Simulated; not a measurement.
**BaAlGe: strain energy, fitted**

BaAlGe, P-6m2, a = 4.382 Å, c = 5.174 Å. The structure is a Materials Project entry; whether it is the stable form wasn't checked. The program: PBE, PAW, 420 eV, Γ-centred 12×12×8 mesh on 3 atoms, Gaussian smearing 0.10 eV; no spin polarisation. Series: shear of c along a, cell held, atoms relaxed; x is the strain in per cent (engineering shear). y is the free energy over the unstrained cell, V0 = 28.682 Å³/atom. Symmetry makes y even in x.

| x (%) | y (meV/atom) |
| --- | --- |
| 0.0 | 0.00 |
| 1.0 | 0.30 |
| 2.0 | 1.19 |
| 3.0 | 2.67 |
| 4.0 | 4.74 |
| 6.0 | ? |

Q: Fit y = c2 x² + c4 x⁴ to the other rows, turn c2 into a modulus, and predict the missing energy.

A: Least squares on the rows shown. y = 0.2976 x² − 8.465×10⁻⁵ x⁴. In eV per unit strain² c2 is 2.976; this is the shear stiffness (E = ½ C V0 γ²): 2 × 2.976 × 160.2 / (28.682) = 33 GPa. At x = 6.0 the fit asked for gives 10.60 meV/atom. The run gave 10.65 meV/atom, so the fit is 0.05 meV/atom too low, a small miss on the scale of the series. The form still works here, 50 % of the fitted range beyond its end.

Wall time of the runs with 3 atoms in the input, where recorded: PBE single point, 15 s; PBE relaxation (5 runs), 2 to 2.2 min each. They ran on one thread (processor not recorded). Each time covers all that its run computed. The program was a development build.
